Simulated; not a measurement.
**Rhenium, hcp: B3LYP at the BLYP geometry**

How do the levels change when part of the exchange is made exact, and what does it cost? Spin polarisation is left out. The geometry was relaxed under BLYP beforehand and is kept. Exact exchange is dear, so the k-mesh is coarse, and BLYP is run on the same mesh for comparison.

Method: DFT, plane waves (420 eV) with PBE-made PAW files, scalar-relativistic; functionals as named at each step.

**Experimental background.**

Rhenium (hcp, $P6_3/mmc$): measured values

The ambient volume is $14.733$ Å$^3$ per atom, an X-ray value quoted from earlier work [1]. Thermal expansion and zero-point motion make it larger than the static volume, by roughly half a percent.

Photoemission with Mg K$\alpha$ radiation on elemental Re puts the $4f_{7/2}$ and $4f_{5/2}$ levels at binding energies of $39.8$ and $42.2$ eV, a spin-orbit splitting of $2.4$ eV [3]. The $4f_{7/2}$ energy is roughly half an electronvolt below the usual value for the metal. Core-hole relaxation affects both binding energies but largely cancels in the splitting, which is the better quantity to compare with ground-state eigenvalues.

Room-temperature diffraction in a diamond anvil cell to $414$ GPa, without a pressure medium and on a platinum pressure scale, gives $K_0 = 374 \pm 17$ GPa and $K_0' = 4.5 \pm 0.2$ [1]. These come from a Vinet fit with the ambient volume fixed at the value above, and are best compared as a pair.

In commercial powder at room temperature, the fitted centre of the $L_3$ white line is $10538.2 \pm 0.1$ eV, on an energy scale calibrated with elemental Re [2]. It marks the peak, not the absorption onset.

Magnetisation of unannealed powder shows type-I superconductivity at $2.5$ K [4]. This is doubtful as an intrinsic value: well-annealed rhenium usually gives about $1.7$ K, and the transition varies with preparation and shear strain [4].

Sources

[1] "Exploring toroidal anvil profiles for larger sample volumes above 4 Mbar" (2024, doi:10.1038/s41598-024-61861-2)
[2] "Spin-Orbit Coupling in Iridium-Based 5d Compounds Probed by X-ray Absorption Spectroscopy" (2012, arXiv:1205.6540)
[3] "Electronic structure of the Mo$_{1-x}$Re$_x$ alloys studied through resonant photoemission spectroscopy" (2018, arXiv:1801.05087)
[4] "Emergent superconductivity by Re doping in type -II Weyl semimetal NiTe2" (2020, arXiv:2009.08690)

This is context; the session makes no direct comparison.

### Step 1. The system as given

Symmetry: P6_3/mmc, No. 194, hexagonal system. The conventional cell has a = 2.815 Å, b = 2.815 Å, c = 4.526 Å, α = 90.00°, β = 90.00°, γ = 120.00°. Re (site symmetry -6m2) has 12 Re at 2.79 to 2.82 Å as nearest neighbours.

Coordinates:

```
CELL_PARAMETERS angstrom
2.81508 0.00000 0.00000
-1.40754 2.43793 0.00000
0.00000 0.00000 4.52589
ATOMIC_POSITIONS crystal
Re 0.33333 0.66667 0.25000
Re 0.66667 0.33333 0.75000
```

### Step 2. BLYP on the coarse mesh

The run with BLYP.

Contents of input.yaml:

```yaml
crystal:
  lattice:
    - [2.81508122, 0.0, 0.0]
    - [-1.40754061, 2.4379318503, 0.0]
    - [0.0, 0.0, 4.5258909781]
  atoms:
    - { symbol: Re, position: [0.3333333333, 0.6666666667, 0.25] }
    - { symbol: Re, position: [0.6666666667, 0.3333333333, 0.75] }
hamiltonian:
  xc: blyp
  pseudopotentials:
    kind: paw
    paw:
      Re: "pseudopotentials/Re.paw"
basis:
  ecutwfc: 420
  fft_grid_basis: typed
kpoints:
  mp_grid: { grid: [7, 7, 4], shift: [0, 0, 0] }
magnetization:
  spin_polarized: false
scf:
  occupations: { method: fermi_dirac, width: 0.1 }
```

Standard output (excerpt; [...] marks lines left out):

```text
Warning: RAYON_NUM_THREADS=4 ignored (pool sized by the plan → 4); use --threads N
[...]
Pseudopotentials: kind: paw
Pseudopotential: Re, paw, valence charge 15, recommended cutoff 420 eV (normal), <dir>
Functional definition: BLYP
[...]
Crystal: 2 atoms, lattice volume = 31.061 Å³
Basis set: ecut = 420 eV, 603 PW (Γ), exchange–correlation on 40×40×64 points (8 copies of the dense FFT grid, shifted against one another)
Bands: 19, of which v1, the nominal top of the filled ones, is band 15 counted from 1 (14 counted from 0)
Symmetry: 24 space group operations
Space group: P63/mmc (ITA 194), of the structure as read, at distance tolerance 3.1e-5 Å
k-points: 24 of 196
[...]
SCF iter   1: F=—  HF=-21785.135812 eV  |F-HF|=—  |Δ(HF+E_count)|=         —  Δρ=1.63e-2  dr2=7.29e-2  ethr=1.77e-3  ⟨swp⟩=5.0  Hψ=2034  notcnv=0
[...]
SCF iter   6: F=-21785.120369 eV  HF=-21785.120369 eV  |F-HF|=2.29e-10  |Δ(HF+E_count)|=   1.20e-8  Δρ=2.34e-6  dr2=8.65e-10  ethr=1.48e-10  ⟨swp⟩=1.0  Hψ=1329  notcnv=0
[...]
SCF converged after 6 iterations
Free energy (F): -21785.120369 eV
[...]
E sigma→0 (E₀):  -21785.082814 eV
Entropy (-TS):   -0.075110 eV (-37.555 meV/atom)
Fermi energy:    23.039959 eV
[...]
```

It took 0.77 s on 4 threads of an x86-64 CPU, shared host; peak memory 0.4 GiB.

### Step 3. B3LYP, coarse mesh

The run with B3LYP.

Changes to input.yaml since step 2:

```diff
@@ -9,3 +9,3 @@
 hamiltonian:
-  xc: blyp
+  xc: b3lyp
   pseudopotentials:
```

Standard output (excerpt; [...] marks lines left out):

```text
Warning: RAYON_NUM_THREADS=4 ignored (pool sized by the plan → 4); use --threads N
[...]
Pseudopotentials: kind: paw
Pseudopotential: Re, paw, valence charge 15, recommended cutoff 420 eV (normal), <dir>
Functional definition: B3LYP
[...]
Crystal: 2 atoms, lattice volume = 31.061 Å³
Basis set: ecut = 420 eV, 603 PW (Γ), exchange–correlation on 40×40×64 points (8 copies of the dense FFT grid, shifted against one another)
Bands: 19, of which v1, the nominal top of the filled ones, is band 15 counted from 1 (14 counted from 0)
Symmetry: 24 space group operations
Space group: P63/mmc (ITA 194), of the structure as read, at distance tolerance 3.1e-5 Å
k-points: 24 of 196
[...]
SCF iter   1: F=—  HF=-21763.316331 eV  |F-HF|=—  |Δ(HF+E_count)|=         —  Δρ=1.42e-2  dr2=4.48e-2  ethr=1.77e-3  ⟨swp⟩=5.0  Hψ=1725  notcnv=0
[...]
Frozen-core exchange: fock
[...]
hybrid outer 3: dexx = +6.502e-7 eV, tail = 7.04e-8 eV, Δε = 2.20e-3 eV (about 1.89e-3 eV left of the loop's levels)
at 1 of the mixer's solves, all of them in the SCFs whose states led to this one, it left a direction of its history that read negative out of its fit and stepped the other way along it
hybrid SCF converged: 3 outer / 23 inner (+8 warm-up), last move |dexx| = 6.50e-7 eV, tail = 7.04e-8 eV
Stability not checked: this state was not tested for a lower state beside it, because the functional holds exact exchange (a hybrid, or Hartree-Fock), whose exchange loop this test does not read (fock_operator; see scf.lower_state_search)
Free energy (F): -21760.875565 eV
Frozen-core exchange: fock
[...]
E sigma→0 (E₀):  -21760.859738 eV
Entropy (-TS):   -0.031654 eV (-15.827 meV/atom)
Fermi energy:    22.677913 eV
[...]
--- Band table (eV; the first three rows and the last of 24) ---
  k-point 0: bands = ["-60.8191", "-60.7020", "-22.1719", "-21.1430", "-21.1430", "-20.9764", "-20.9764", "-20.9556", "12.0360", "15.4167", "20.6929", "20.6929", "20.7251", "21.4799", "21.4799", "22.8853", "22.8853", "23.3653", "26.4501"]
[...]
```

Wall time 12 s (4 threads of an x86-64 CPU, shared host); peak memory 1.1 GiB.

### Step 4. The functionals compared

| functional | gap on the mesh | Fermi energy (eV) | SCF cycles | exchange loops | CPU time |
| --- | --- | --- | --- | --- | --- |
| BLYP | none (levels filled in part) | 23.040 | 6 | - | 1.4 s |
| B3LYP | none (levels filled in part) | 22.678 | 31 | 3 | 37 s |

### Step 5. Results

| quantity | value |
| --- | --- |
| BLYP: gap | none (levels filled in part) |
| B3LYP: gap | none (levels filled in part) |
| B3LYP: SCF cycles, exchange loops | 31, 3 |
| B3LYP: CPU time over that of BLYP | 25 |

What this shows: Both BLYP and B3LYP leave levels filled in part. The hybrid took 25 times as much CPU time as BLYP on the same settings. B3LYP needed 3 outer loops of the exchange operator. The cell taken over is 6 % larger than the measured one (14.71 Å³/atom, COD). Absolute energies differ from functional to functional, by eV per atom at times, and say nothing by themselves.
